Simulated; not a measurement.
Stability of a relaxed cell of CaHI

Atoms and cell were relaxed at zero pressure (3.4 % in volume from the start). The relaxed cell:

```yaml
crystal:
  lattice:
    - [4.02319, 0.00000, 0.00000]
    - [0.00000, 4.02319, 0.00000]
    - [0.00000, 0.00000, 9.75296]
  atoms:
    - { symbol: Ca, position: [0.00000, 0.50000, 0.12451] }
    - { symbol: Ca, position: [0.50000, 0.00000, 0.87549] }
    - { symbol: H, position: [0.00000, 0.00000, 0.00000] }
    - { symbol: H, position: [0.50000, 0.50000, 0.00000] }
    - { symbol: I, position: [0.00000, 0.50000, 0.71120] }
    - { symbol: I, position: [0.50000, 0.00000, 0.28880] }
```

Space group P4/nmm (No. 129); conventional cell a = 4.023 Å, b = 4.023 Å, c = 9.753 Å, α = 90.00°, β = 90.00°, γ = 90.00°.

All energies were calculated with an electronic-structure code (PBE; 420 eV; 6×6×3 Γ-centred mesh; fermi-dirac occupations of width 0.100 eV). Spin: none; no U, no spin-orbit coupling.

Problem. What is its formation energy?

Solution. -1.124 eV an atom at 0 K against the elements' lowest computed crystals and the free molecules of gases, with no empirical correction.

Problem. Does it lie on the convex hull?

Solution. Among the phases that we computed and relaxed alike, the lowest mixture with other formulas is 50 % CaH2 + 50 % CaI2 (shares of atoms). The cell lies 17 meV an atom below it, too near to call.

The start was: a database entry at a slightly scaled volume.

Caveats: differences under 20 meV an atom lie within the error of meshes and cutoff; the relaxation keeps the start's symmetry, so a distorted cell may lie lower; zero-point energy is left out, some tens of meV an atom in hydrides, and rivals outside our set may lie lower; no dispersion correction, which matters between weakly bound layers; no spin-orbit coupling, which can move compounds of heavy elements by tens of meV.

The run behind this (6 atoms in its input) took 57 s on 2 threads (processor not recorded). The command was `dft run input.yaml --threads 2 --pin off --max-ram 2560MiB --backend cpu --events-out ev --progress --plain --runs-dir out`. The program was a development build.
